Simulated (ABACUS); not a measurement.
**TePtSe under changes of volume**

One of the cells (23.550 Å³/atom); the others are scaled copies at fixed shape and fractional positions:

```
Pt Te Se
1.0
     3.90767    0.00000    0.00000
    -1.95383    3.38414    0.00000
     0.00000    0.00000    5.34241
Pt Te Se
1 1 1
Direct
  0.33333 0.66667 0.99249
  0.00000 0.00000 0.25261
  0.66667 0.33333 0.75490
```

The cell comes from a database or a generator and needn't be the stable form of this composition.

* Program: ABACUS 3.10.1
* Functional: PBEsol
* Potentials or basis: PseudoDojo NC SR 0.4.1 PBEsol standard
* Cutoff: 1184 eV
* Density cutoff: 4735 eV
* Basis: plane waves
* k mesh: 8 × 8 × 5
* Occupations: fermi-dirac, width 0.05 eV
* Spin: no spin polarisation

| volume (Å³/atom) | energy over the lowest point (meV/atom) | pressure (GPa) | largest force (eV/Å) |
| --- | --- | --- | --- |
| 22.137 | 14.86 | 5.3 | 0.923 |
| 22.608 | 3.55 | 2.5 | 0.610 |
| 23.079 | 0.00 | 0.0 | 0.324 |
| 23.550 | 3.32 | -2.2 | 0.179 |
| 24.021 | 12.72 | -4.2 | 0.293 |
| 24.492 | ? | ? | ? |
| 24.962 | 47.04 | -7.4 | 0.603 |

Q: What does the run at 24.492 Å³/atom give?

A: Energy over the lowest point 27.50 meV/atom; pressure -5.9 GPa; largest force 0.454 eV/Å.

Worked out: A Birch-Murnaghan fit of order 3 (a polynomial in V^(-2/3)) to the other rows has its minimum at 23.08 Å³/atom with B0 = V·E''(V) = 114 GPa and B' = 4.9 at fixed shape and positions, which overstates the stiffness. It gives 27.52 meV/atom at 24.492 Å³/atom, against the run's 27.50, and -dE/dV = -5.9 GPa, against -5.9.

Energies are extrapolated to zero smearing.

Run times: 7 timed runs behind this (PBEsol equation of state; inputs of 3 atoms) took 68 to 75 s of wall time each (median 70 s), on 4 MPI ranks of Intel Xeon Platinum 8259CL (Skylake/Cascade Lake). Launch command: `OMP_NUM_THREADS=1 mpirun -np 4 abacus > log`. The hosts were shared with other jobs, which can slow a run.
